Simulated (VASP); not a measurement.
**NiO2: single point with PBE+U**

NiO2:

```
Ni O
1.0
     2.43770   -1.40705    0.00000
     2.43770    1.40705    0.00000
    -3.21464    0.00000    9.05062
Ni O
2 4
Direct
  0.00000 0.00000 0.00000
  0.00000 0.00000 0.50000
  0.73800 0.73800 0.11550
  0.73800 0.73800 0.61550
  0.26200 0.26200 0.38450
  0.26200 0.26200 0.88450
```

```yaml
Program: VASP 6.6.1
Task: single point
Functional: PBE
Potentials_or_basis: VASP PAW PBE potentials, release 64 (Ni, O)
Cutoff: 520 eV
k_mesh: 8 × 8 × 2
Occupations: gaussian, width 0.05 eV
Spin: collinear spin, antiferromagnetic start
Starting_moments: "[1.0, -1.0, 0.0, 0.0, 0.0, 0.0] μB"
Hubbard_terms: Ni d U = 8 eV
```

```yaml
Pressure: -5.4 GPa
Largest_force: 1.375 eV/Å
Band_gap_on_the_k_mesh: 0.34 eV
Net_moment: 0.00 μB per cell
Site_moments: Ni +1.13, -1.13; O -0.46, +0.46 μB
Valence_electrons_inside_the_program's_atomic_spheres: Ni 9.41; O 4.86
```

Forces on the atoms (eV/Å):
```
Ni   0.000  0.000  0.000
Ni   0.000  0.000  0.000
O    0.167  0.000 -1.365
O    0.167  0.000 -1.365
O   -0.167  0.000  1.365
O   -0.167  0.000  1.365
```

Stress tensor (GPa, compression positive):
```
 -2.91   0.00   1.82
  0.00  -2.14   0.00
  1.82   0.00 -11.28
```

Levels at points of the mesh, in eV from the valence-band top:
Spin up:
```csv
k point,band 19,band 20,band 21,band 22,band 23,band 24,band 25,band 26
"(0.00, 0.00, 0.00)",-0.89,-0.19,-0.10,-0.05,1.17,1.29,3.58,3.59
"(0.50, 0.00, 0.00)",-2.11,-1.90,-1.49,-1.14,0.86,1.07,3.44,3.65
"(0.50, 0.50, 0.00)",-1.97,-1.88,-1.51,-1.06,0.80,1.14,3.51,3.64
"(0.00, 0.00, 0.50)",-0.89,-0.36,-0.19,-0.10,1.17,1.29,3.58,3.59
"(0.50, 0.00, 0.50)",-2.04,-1.86,-1.49,-1.18,0.86,1.07,3.42,3.65
"(0.50, 0.50, 0.50)",-1.95,-1.83,-1.52,-1.07,0.79,1.14,3.50,3.64
```
Spin down:
```csv
k point,band 18,band 19,band 20,band 21,band 22,band 23,band 24,band 25,band 26,band 27
"(0.00, 0.00, 0.00)",-0.96,-0.89,-0.19,-0.10,-0.05,1.17,1.29,3.58,3.59,7.69
"(0.50, 0.00, 0.00)",-2.19,-2.11,-1.90,-1.49,-1.14,0.86,1.07,3.44,3.65,11.73
"(0.50, 0.50, 0.00)",-2.19,-1.97,-1.88,-1.51,-1.06,0.80,1.14,3.51,3.64,11.66
"(0.00, 0.00, 0.50)",-0.95,-0.89,-0.36,-0.19,-0.10,1.17,1.29,3.58,3.59,8.33
"(0.50, 0.00, 0.50)",-2.18,-2.04,-1.86,-1.49,-1.18,0.86,1.07,3.42,3.65,12.12
"(0.50, 0.50, 0.50)",-2.18,-1.95,-1.83,-1.52,-1.07,0.79,1.14,3.50,3.64,12.09
```

Eigenvalues of the final occupation matrices:
| site | spin | trace | eigenvalues |
| --- | --- | --- | --- |
| site 1 d | 1 | 4.70 | 0.85 0.86 0.99 1.00 1.00 |
| site 1 d | 2 | 3.61 | 0.29 0.32 1.00 1.00 1.00 |
| site 2 d | 1 | 3.61 | 0.29 0.32 1.00 1.00 1.00 |
| site 2 d | 2 | 4.70 | 0.85 0.86 0.99 1.00 1.00 |

Run time: 3.3 min on 1 thread of Intel(R) Xeon(R) Platinum 8488C (Sapphire Rapids), on a shared host, peak memory 0.3 GiB.

Caveat: forces of over 1 eV/Å show positions far from the minimum, so gaps and moduli don't describe the material at rest. The state reached can hang on the start; a lower one may exist.
